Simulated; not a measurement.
**HgO₂: the gap against volume**

HgO₂, C2/m, a = 6.023 Å, b = 4.180 Å, c = 4.782 Å, β = 128.8°. The structure is a COD entry; whether it is the stable form wasn't checked. The program: r2SCAN, PAW, 500 eV, Γ-centred 8×8×8 mesh on 3 atoms, Gaussian smearing 0.02 eV; no spin polarisation. Shape and atoms are relaxed at each volume; x = ln(V/V0) with V0 = 15.630 Å³/atom. The gap is read at the mesh points alone.

```
      x gap y (eV)
-0.0619       0.518
-0.0305       0.563
 0.0000       0.676
 0.0296           ?
 0.0583       0.890
```

Fit a straight line to the other rows, give the volume deformation potential of the gap and its pressure coefficient, and predict the missing gap. B0 = 32.5 GPa.

Means x = -0.008525, y = 0.66175; Σ(Δx)² = 0.007870, ΣΔxΔy = 0.02522; the slope is their ratio. y = 0.6891 + 3.204 x. The slope is the deformation potential a = dE_g/d ln V = 3.20 eV, and dE_g/dP = −a/B0 = -98.6 meV/GPa. These are means over the range: the known rows next to V0 give a = 3.7 eV and -114 meV/GPa, nearer the values at zero pressure. At x = 0.0296 the fit asked for gives 0.784 eV. The run gave 0.785 eV, so the fit is 0.001 eV too low, within the rms miss on the fitted rows (0.022 eV): the form describes this series only roughly.

Spin-orbit coupling is left out, which matters for the bands of heavy elements. Semilocal functionals give gaps under the measured ones; changes of the gap mostly carry over better.

Cost: 5 runs of about 13 core-minutes in all, on Arm Neoverse V1 (shared hosts).